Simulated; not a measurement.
**CaGaSiH (P3m1): the band gap by level of theory**

All numbers come from an electronic-structure code. Calculated for a static, non-magnetic cell.

The cell is a 4-atom cell of CaGaSiH started from a crystallographic database with hydrogen sites as listed; cell and atoms were relaxed with r2SCAN. The symmetry is P3m1 (No. 156, trigonal); conventional cell a = 4.068 Å, c = 4.751 Å, 17.02 Å³ an atom. Ca has 3 H at 2.38 Å and 6 Si at 3.14–3.56 Å; Ga has 1 H at 1.73 Å and 3 Si at 2.42 Å; Si has 3 Ga at 2.42 Å and 6 Ca at 3.14–3.56 Å; H has 1 Ga at 1.73 Å and 3 Ca at 2.38 Å.

Relaxed lattice by functional, symmetry kept:
```csv
functional,k mesh,a (Å),c (Å),volume (Å³/atom)
PBE,6×6×6,4.096,4.752,17.26
r2SCAN,6×6×6,4.068,4.751,17.02
PBEsol,6×6×6,4.059,4.609,16.43
```

Gaps on the r2SCAN cell, each the least over its mesh and the special points:
```csv
level,k mesh,gap (eV),kind,edges,least direct gap (eV),rough cost
LDA,12×12×6,0.11,indirect,A → M,1.24,29 core-seconds
PBE,12×12×6,0.26,indirect,A → M,1.31,40 core-seconds
PBE+SOC,12×12×6,0.26,indirect,A → M,1.31,2.6 core-minutes
r2SCAN,12×12×6,0.49,indirect,A → M,1.54,80 core-seconds
HSE06,6×6×4,0.75,indirect,A → M,1.82,6 core-minutes
PBE0,6×6×4,1.36,indirect,A → M,2.45,6 core-minutes
"G0W0@PBE (203 empty bands, 120 eV, 6×6×4)",6×6×4,0.79,–,A → M (mesh),–,22 core-minutes
```
PBE, PBE+SOC: smearing of 0.02 eV; the others have fixed occupations.
Wave cutoffs: 420 eV, 500 eV (r2SCAN).
The G0W0 gap is PBE's gap over the path plus the quasiparticle shift read on the mesh. G0W0 here is at a finite number of bands, screening cutoff and k mesh, not at the basis limit.
Costs come from shared machines and give only the order; PBE's includes the band path. The runs had 2 threads of Arm Neoverse N1, with other jobs on the host.

With HSE06 the valence top lies at A and the conduction bottom at M, 0.75 eV higher; the smallest vertical gap, at M, is 1.82 eV. Spin-orbit coupling changes the PBE gap by 0.00 eV, to 0.26 eV.

r2SCAN covers 46 % of the step from PBE to HSE06, while HSE06 needs about 4 times r2SCAN's cost (on a coarser mesh). For gaps to 0.1 eV, spin-orbit coupling (up to 0.01 eV here) can be left out. Among these functionals the gap stays indirect.

PBE (ground state on 6×6×4): ε∞: 16.1 along x and y, 13.1 along z. Born charges, averaged over directions: Ca +2.45, Ga +1.37, Si -2.28, H -1.54 e. The program warns that the response isn't settled on this k mesh.

On the PBEsol cell (a = 4.059 Å, c = 4.609 Å), with PBEsol: All optical modes at Γ are real, from 160 to 1157 cm⁻¹ without the longitudinal term; this says nothing of other wave vectors. With the long-range field the highest mode reaches 1224 cm⁻¹. By the program's warning the force constants, and with them frequencies and ε⁰, aren't converged on this mesh. The clamped-ion dielectric constant comes out as 17.11 along x and y, 14.79 along z. With the ions relaxed, ε⁰ is 23.6 along x and y, 24.4 along z. Born charges, averaged over directions: Ca +2.33, Ga +1.46, Si -2.26, H -1.53 e.

Only the levels marked +SOC include spin-orbit coupling.

Gaps or overlaps of about a tenth of an eV are at the limit of these meshes: between the points read a gap can be smaller or closed.

The meshes of the hybrids are coarse, so their gaps aren't converged to the digits shown.

With a shallow d shell on the cation, G0W0 converges slowly in bands and cutoff, so these values are in doubt.
